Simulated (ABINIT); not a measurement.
Runs of ABINIT 10.8.3 (patched build) on NbRu. It takes space group Pm-3m (No. 221, cubic). Conventional cell: a = 3.184 Å, b = 3.184 Å, c = 3.184 Å, α = 90.00°, β = 90.00°, γ = 90.00°. Ru (site symmetry m-3m) has 8 Nb at 2.76 Å as nearest neighbours. Nb (site symmetry m-3m) has 8 Ru at 2.76 Å as nearest neighbours. 

```csv
level,gap on the mesh (eV),pressure (GPa)
AM05,none,-10.6
r2SCAN,none,-5.1
SCAN,none,(a)
BLYP,none,(b)
LDA,none,-13.9
```

Alike in all rows: task band structure; potentials or basis JTH PAW PBE v2.0; no spin polarisation; cell as given; k mesh 8 × 8 × 8; cutoff (eV) 517; smearing fermi-dirac 0.05 eV.

Problem. Fill in the values left out.

Solution. (a) -7.4; (b) 7.2.

Caveats: the PAW data sets were made with another functional, which shifts forces and pressure a little.

A k mesh can miss the band edges, and the runs leave out spin-orbit coupling on Nb, Ru.

A gap of «none» marks a metal or a gap under the smearing width.

Timing: 5 timed runs behind this (inputs of 2 atoms) needed 35 s to 1.9 min of wall time each (median 43 s), on one thread of Arm Neoverse V1. Of these: LDA band structure, 35 s; SCAN band structure, 1.9 min. This isn't a like-for-like benchmark. The hosts were shared with other jobs, which can slow a run.
